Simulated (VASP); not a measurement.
A run of VASP 6.6.1 is set up as follows.

File INCAR:

```
SYSTEM = SiC
PREC = Accurate
ENCUT = 520
EDIFF = 1E-6
ISMEAR = -5
SIGMA = 0.05
LREAL = .FALSE.
LASPH = .TRUE.
NELM = 60
ALGO = Normal
ISIF = 2
LWAVE = .FALSE.
LCHARG = .FALSE.
ISPIN = 2
MAGMOM = 0.42 0
LORBIT = 11
METAGGA = MS2
LMIXTAU = .TRUE.
NBANDS = 15
```

KPOINTS

```
Automatic mesh
0
G
  10 10 10
  0 0 0
```

The input POSCAR:

```
SiC
1.0
    0.0000000000      2.1790000000      2.1790000000
    2.1790000000      0.0000000000      2.1790000000
    2.1790000000      2.1790000000      0.0000000000
Si C
1 1
Direct
    0.0000000000      0.0000000000      0.0000000000
    0.7500000000      0.7500000000      0.7500000000
```

Potentials or basis: VASP PAW PBE potentials, release 64 (Si, C).

Launch:

```bash
$ cat potpaw_PBE.64/Si/POTCAR potpaw_PBE.64/C/POTCAR > POTCAR
$ mpirun -np 1 vasp_std > vasp.out
```

Problem. Predict the band gap on the k mesh.

Solution. 1.67 eV, indirect (least direct gap 4.86 eV).

Problem. Predict the pressure.

Solution. -0.9 GPa.

Problem. Predict the net moment.

Solution. 0.00 μB per cell.

Caveat: the PAW data sets were made with another functional, which shifts forces and pressure a little.

**What was measured.**

From “Insight into the structural, elastic and electronic properties of a new orthorhombic 6O-SiC polytype”, 2020, pmc:7200658, for a bulk crystal of SiC: band gap 2.4 eV (indirect).

Against the measured gap of SiC, 2.4 eV (indirect; quoted in “Insight into the structural, elastic and electronic properties of a new orthorhombic 6O-SiC polytype”, 2020, pmc:7200658), the calculated 1.67 eV is off by -0.73 eV. The value is that of MS2 on a finite k mesh, which can miss the band edges, without temperature or zero-point motion.

Run time: the MS2 single point behind this (2 atoms in its input) needed 3.9 min of wall time on one MPI rank of AMD EPYC 7R43 (Zen 3). The host was shared with other jobs.
